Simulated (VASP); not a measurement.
# SrSi2 (P4_332) in VASP: single point with PBEsol

Aim: the single point of SrSi2 with PBEsol.

All numbers are computed with VASP 6.6.1; they aren't measurements. Logs are shortened: lines on timing, memory, paths and dates and some standing lists are left out, and cuts for length are marked.

### 1 The structure

Symmetry: P4_332, No. 212, cubic system. Conventional cell: a = 6.543 Å, b = 6.543 Å, c = 6.543 Å, α = 90.00°, β = 90.00°, γ = 90.00°. Sr (site symmetry 32) is surrounded by 8 Si at 3.26 to 3.37 Å. Si (site symmetry 3) is surrounded by 3 Si at 2.39 Å.

The cell comes from a database or a generator and needn't be the stable form of this composition.

### 2 Single point, PBEsol

INCAR

```
SYSTEM = SrSi2
PREC = Accurate ; ENCUT = 520
EDIFF = 1E-7 ; ISMEAR = 0
SIGMA = 0.1 ; LREAL = .False.
LASPH = .True. ; NELM = 60
ALGO = Fast ; ISIF = 2
LWAVE = .False. ; LCHARG = .True.
GGA = PS ; LELF = .True.
LVHAR = .True. ; NBANDS = 48
```

KPOINTS

```
Automatic mesh
0
Gamma
  6 6 6
  0 0 0
```

POSCAR

```
SrSi2
1.0
    6.5434149200      0.0000000000      0.0000000000
    0.0000000000      6.5434149200      0.0000000000
    0.0000000000      0.0000000000      6.5434149200
Sr Si
4 8
Direct
    0.6250000000      0.3750000000      0.8750000000
    0.3750000000      0.8750000000      0.6250000000
    0.8750000000      0.6250000000      0.3750000000
    0.1250000000      0.1250000000      0.1250000000
    0.8280383700      0.8280383700      0.8280383700
    0.5780383700      0.9219616300      0.0780383700
    0.9219616300      0.0780383700      0.5780383700
    0.0780383700      0.5780383700      0.9219616300
    0.4219616300      0.4219616300      0.4219616300
    0.1719616300      0.3280383700      0.6719616300
    0.6719616300      0.1719616300      0.3280383700
    0.3280383700      0.6719616300      0.1719616300
```

Potentials or basis: VASP PAW PBE potentials, release 64 (Sr_sv, Si).

On the command line:

```bash
> cat potpaw_PBE.64/Sr_sv/POTCAR potpaw_PBE.64/Si/POTCAR > POTCAR
> mpirun -np 1 vasp_std > vasp.out
```

OUTCAR:

```text
SYSTEM = SrSi2
   PREC = Accurate
   ENCUT = 520
   EDIFF = 1E-7
   ISMEAR = 0
   LREAL = .False.
   LASPH = .True.
   NELM = 60
   ISIF = 2
   GGA = PS

 ion  position               nearest neighbor table
   1  0.625  0.375  0.875-   5 3.26   6 3.26   8 3.26   9 3.26  10 3.26  11 3.26   7 3.37  12 3.37
                             9 3.83  10 3.83   6 3.83  11 3.83   5 3.83   8 3.83   3 4.01   4 4.01
   2  0.375  0.875  0.625-   5 3.26   6 3.26   7 3.26   9 3.26  10 3.26  12 3.26  11 3.37   8 3.37
                            12 3.83   7 3.83   9 3.83   6 3.83  10 3.83   5 3.83   4 4.01   4 4.01
   3  0.875  0.625  0.375-   5 3.26   7 3.26   8 3.26   9 3.26  11 3.26  12 3.26   6 3.37  10 3.37
                             8 3.83   9 3.83  11 3.83   5 3.83   7 3.83  12 3.83   1 4.01   4 4.01
   4  0.125  0.125  0.125-   6 3.26   7 3.26   8 3.26  10 3.26  11 3.26  12 3.26   9 3.37   5 3.37
                            10 3.83  11 3.83  12 3.83   7 3.83   8 3.83   6 3.83   2 4.01   3 4.01
   5  0.828  0.828  0.828-   6 2.39   7 2.39   8 2.39   1 3.26   2 3.26   3 3.26   4 3.37   1 3.83
                             3 3.83   2 3.83
   6  0.578  0.922  0.078-   5 2.39  11 2.39  12 2.39   1 3.26   2 3.26   4 3.26   3 3.37   2 3.83
                             4 3.83   1 3.83
   7  0.922  0.078  0.578-   5 2.39  11 2.39  10 2.39   2 3.26   3 3.26   4 3.26   1 3.37   4 3.83
                             3 3.83   2 3.83
   8  0.078  0.578  0.922-  10 2.39  12 2.39   5 2.39   1 3.26   3 3.26   4 3.26   2 3.37   4 3.83
                             1 3.83   3 3.83
   9  0.422  0.422  0.422-  10 2.39  12 2.39  11 2.39   1 3.26   2 3.26   3 3.26   4 3.37   1 3.83
                             2 3.83   3 3.83
  10  0.172  0.328  0.672-   8 2.39   9 2.39   7 2.39   1 3.26   2 3.26   4 3.26   3 3.37   2 3.83
                             4 3.83   1 3.83
  11  0.672  0.172  0.328-   6 2.39   7 2.39   9 2.39   1 3.26   3 3.26   4 3.26   2 3.37   1 3.83
                             3 3.83   4 3.83
  12  0.328  0.672  0.172-   8 2.39   9 2.39   6 2.39   2 3.26   3 3.26   4 3.26   1 3.37   3 3.83
                             2 3.83   4 3.83

  LATTYP: Found a simple cubic cell.
 ALAT       =     6.5434149200

  Lattice vectors:

 A1 = (   6.5434149200,   0.0000000000,   0.0000000000)
 A2 = (   0.0000000000,   6.5434149200,   0.0000000000)
 A3 = (   0.0000000000,   0.0000000000,   6.5434149200)

Analysis of symmetry for initial positions (statically):
=====================================================================
 Subroutine PRICEL returns:
 Original cell was already a primitive cell.

 Routine SETGRP: Setting up the symmetry group for a
 simple cubic supercell.

 Subroutine GETGRP returns: Found 24 space group operations
 (whereof  3 operations were pure point group operations)
 out of a pool of 48 trial point group operations.

[... 151 lines left out ...]
     AMIX_MAG =   1.60;   BMIX_MAG =  1.00
  volume/ion in A,a.u.               =      23.35       157.55
  Fermi-wavevector in a.u.,A,eV,Ry     =   1.040833  1.966890 14.739655  1.083334
  Thomas-Fermi vector in A             =   2.175427
   LORBIT       =      0    0 simple, 1 ext, 2 COOP (PROOUT), +10 PAW based schemes
   GGA     = PS    functional components
   LHFCALC =     F    Hartree Fock is set to
   AEXX    =    0.0000 exact exchange contribution
   IVDW    =     0    specifies the selected vdW correction
   LEPSILON=     F    determine dielectric tensor
   LRPA    =     F    only Hartree local field effects (RPA)
 non-spin polarized calculation
 RMM-DIIS sequential band-by-band and
 Gauss-broadening in eV      SIGMA  =   0.10
  energy-cutoff  :      520.00
  volume of cell :      280.16
 maximum number of plane-waves:      7583
 NGX is ok and might be reduce to    50
   NGX = 25   NGY = 25   NGZ = 25

 number of electron      71.9999995 magnetization

 Free energy of the ion-electron system (eV)
  ---------------------------------------------------
  ext. energy  EPLUGINS =         0.00000000
  ---------------------------------------------------
  free energy    TOTEN  =       -58.24204168 eV

  energy without entropy =      -58.22732792  energy(sigma->0) =      -58.23468480

 E-fermi :   5.3269     XC(G=0):  -9.6201

 val. band max:        5.3268406154   @ k =   0.1667   0.0000   0.0000
 cond. band min:       5.3329162201   @ k =   0.1667   0.1667   0.0000
 fundamental gap:      0.0060756047
 Fermi energy:         5.3268920156

 k-point     1 :       0.0000    0.0000    0.0000
  band No.  band energies     occupation
      1     -30.2600      2.00000
      2     -30.2355      2.00000
      3     -30.2355      2.00000
      4     -30.2355      2.00000
      5     -12.4229      2.00000
      6     -12.4229      2.00000
[... 1009 lines left out ...]
     47       8.4984      0.00000
     48       8.5897      0.00000

------------------------ aborting loop because EDIFF is reached ----------------------------------------

  FORCE on cell =-STRESS in cart. coord.  units (eV):
  Direction    XX          YY          ZZ          XY          YZ          ZX
  --------------------------------------------------------------------------------------
  -------------------------------------------------------------------------------------
  Total       -2.2126922     -2.2126922     -2.2126922     -0.0000000     -0.0000000      0.0000000
  in kB      -12.6537199    -12.6537199    -12.6537199     -0.0000000     -0.0000000      0.0000000
  external PRESSURE =     -12.6537199 kB  Pullay stress =       0.0000000 kB

 VOLUME and BASIS-vectors are now :
 -----------------------------------------------------------------------------
  energy-cutoff  :      520.00
  volume of cell :      280.16
      direct lattice vectors                 reciprocal lattice vectors
     6.543414920  0.000000000  0.000000000     0.152825400  0.000000000  0.000000000
     0.000000000  6.543414920  0.000000000     0.000000000  0.152825400  0.000000000
     0.000000000  0.000000000  6.543414920     0.000000000  0.000000000  0.152825400

 POSITION                                       TOTAL-FORCE (eV/Angst)
 -----------------------------------------------------------------------------------
      4.08963      2.45378      5.72549        -0.000000      0.000000      0.000000
      2.45378      5.72549      4.08963        -0.000000      0.000000      0.000000
      5.72549      4.08963      2.45378        -0.000000      0.000000     -0.000000
      0.81793      0.81793      0.81793        -0.000000      0.000000      0.000000
      5.41820      5.41820      5.41820        -0.016304     -0.016304     -0.016304
      3.78234      6.03278      0.51064        -0.016304      0.016304     -0.016304
      6.03278      0.51064      3.78234         0.016304     -0.016304     -0.016304
      0.51064      3.78234      6.03278        -0.016304     -0.016304      0.016304
      2.76107      2.76107      2.76107         0.016304      0.016304      0.016304
      1.12522      2.14649      4.39692         0.016304     -0.016304      0.016304
      4.39692      1.12522      2.14649         0.016304      0.016304     -0.016304
      2.14649      4.39692      1.12522        -0.016304      0.016304      0.016304
 -----------------------------------------------------------------------------------
    total drift:                               -0.000000      0.000000      0.000000

  FREE ENERGIE OF THE ION-ELECTRON SYSTEM (eV)
  ---------------------------------------------------
  free  energy   TOTEN  =       -58.2420416842 eV

  energy  without entropy=      -58.2273279187  energy(sigma->0) =      -58.23468480
```

OSZICAR:

```text
N       E                     dE             d eps       ncg     rms          rms(c)
DAV:   1     0.340344335410E+03    0.34034E+03   -0.31755E+04  1920   0.131E+03
DAV:   2    -0.279029649964E+02   -0.36825E+03   -0.35810E+03  2264   0.269E+02
DAV:   3    -0.575336529864E+02   -0.29631E+02   -0.29382E+02  2712   0.592E+01
[... 25 lines left out ...]
RMM:  29    -0.582420400242E+02   -0.40736E-06   -0.23099E-06  2973   0.556E-03    0.242E-02
RMM:  30    -0.582420405566E+02   -0.53235E-06   -0.37103E-07  1851   0.330E-03    0.164E-02
RMM:  31    -0.582420411745E+02   -0.61794E-06   -0.75380E-07  2024   0.350E-03    0.881E-03
RMM:  32    -0.582420415585E+02   -0.38397E-06   -0.25853E-07  1597   0.241E-03    0.411E-03
RMM:  33    -0.582420417593E+02   -0.20079E-06   -0.24233E-07  1571   0.185E-03    0.199E-03
RMM:  34    -0.582420416842E+02    0.75031E-07   -0.11501E-07  1376   0.136E-03
   1 F= -.58242042E+02 E0= -.58234685E+02  d E =-.147138E-01
```

stdout:

```text
POSCAR found type information on POSCAR SrSi
 POSCAR found :  2 types and      12 ions
 scaLAPACK will be used
[... 52 lines left out ...]
 num prob  num prob  num prob  num prob  num prob  num prob  num prob  num prob  num prob  num prob  num prob  num prob  num prob  num prob  num prob  num prob  num prob  num prob  num prob  num prob  num prob  num prob  num prob  num prob  num prob  num prob  num prob  num prob  num prob  num prob  num prob  num prob  num prob  num prob  num prob  num prob  num prob  num prob  num prob  num prob  num prob  num prob  num prob  num prob WARNING in EDDRMM: call to ZHEGV failed, returncode =   6  3     37
WARNING in EDDRMM: call to ZHEGV failed, returncode =   8  4     38
 num prob  num prob  n
```

Run time: 6.1 min. Hardware: 1 thread of Intel Xeon 6975P-C (Granite Rapids), shared host; peak memory 0.46 GiB.

What came out:

* Free energy: -58.2420 eV
* Pressure: -1.3 GPa
* Largest force: 0.028 eV/Å
* Band gap on the k mesh: none (metal or under the smearing width)

Forces on the atoms (eV/Å):
```
Sr   0.000  0.000  0.000
Sr   0.000  0.000  0.000
Sr   0.000  0.000  0.000
Sr   0.000  0.000  0.000
Si  -0.016 -0.016 -0.016
Si  -0.016  0.016 -0.016
Si   0.016 -0.016 -0.016
Si  -0.016 -0.016  0.016
Si   0.016  0.016  0.016
Si   0.016 -0.016  0.016
Si   0.016  0.016 -0.016
Si  -0.016  0.016  0.016
```

Levels at points of the mesh, in eV from the Fermi level:
```csv
k point,band 33,band 34,band 35,band 36,band 37,band 38,band 39,band 40
"(0.00, 0.00, 0.00)",-1.21,-0.92,-0.92,-0.92,0.42,0.42,0.42,1.67
"(0.50, 0.00, 0.00)",-1.93,-1.93,-0.36,-0.36,0.50,0.50,1.78,1.78
"(0.50, 0.50, 0.00)",-1.49,-1.49,-0.75,-0.75,0.53,0.53,0.94,0.94
"(0.50, 0.50, 0.50)",-1.61,-1.61,-1.61,-1.61,0.90,0.90,0.90,0.90
```

Caveat: the PAW data sets were made with another functional, which shifts forces and pressure a little.
